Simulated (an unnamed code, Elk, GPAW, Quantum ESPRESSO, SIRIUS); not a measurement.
# PbO2: energy against volume and a worked fit

Symmetry: Fm-3m, No. 225, cubic system. The conventional cell has a = 5.404 Å, b = 5.404 Å, c = 5.404 Å, α = 90.00°, β = 90.00°, γ = 90.00°. Pb (site symmetry m-3m) has 8 O at 2.34 Å as nearest neighbours. O (site symmetry -43m) is surrounded by 4 Pb at 2.34 Å.

The cell comes from a database or a generator and needn't be the stable form of this composition.

The cell was scaled at fixed shape and fractions and run with the unnamed code, all-electron LAPW, scalar-relativistic; PBEsol, k mesh 9 × 9 × 9 on the cell of 3 atoms, fermi-dirac occupations of 0.05 eV, no spin polarisation, no spin-orbit coupling. Energies are those that the program minimises, any entropy of the smearing included. For a metal such a mesh isn't converged to the digits shown.

| V (Å³/atom) | energy over the lowest row (meV/atom) |
| --- | --- |
| 12.3620 | 2.78 |
| 12.6250 | 0.00 |
| 12.8880 | 2.50 |
| 13.1511 | ? |
| 13.4141 | 20.99 |
| 13.6771 | 35.93 |
| 13.9401 | 54.06 |

Fit the third-order Birch-Murnaghan form, give V0, B0 and B′, and predict the energy left open.

With y = (V0/V)^(2/3), E = E0 + (9 V0 B0/16) [(y - 1)³ B′ + (y - 1)² (6 - 4y)]. Least squares through the rows shown give V0 = 12.6264 Å³/atom, E0 = -0.01 meV, B0 = 154.6 GPa (1 eV/Å³ = 160.218 GPa) and B′ = 5.02, with a largest miss of 0.01 meV. At V = 13.1511 the form with these constants gives 9.68 meV; the run gave 9.68 meV an atom. Other set-ups at this level, from all their volumes (Å³/atom, GPa): Elk, all-electron APW+lo, large basis: V0 12.634, B0 153.7; GPAW, PAW data sets generated for this functional: V0 12.510, B0 159.4; Quantum ESPRESSO, GBRV 1.5 PBEsol: V0 12.595, B0 154.8; SIRIUS, PseudoDojo 0.4.1 PBEsol standard (scalar relativistic): V0 12.713, B0 153.1.

Wall-clock times with 3 atoms in the input: PBEsol equation of state in the unnamed code, 54 s on 2 threads. Each time covers all that its run computed. The hosts were shared with other jobs. The unnamed code was a development build. The version of Quantum ESPRESSO was 7.5.
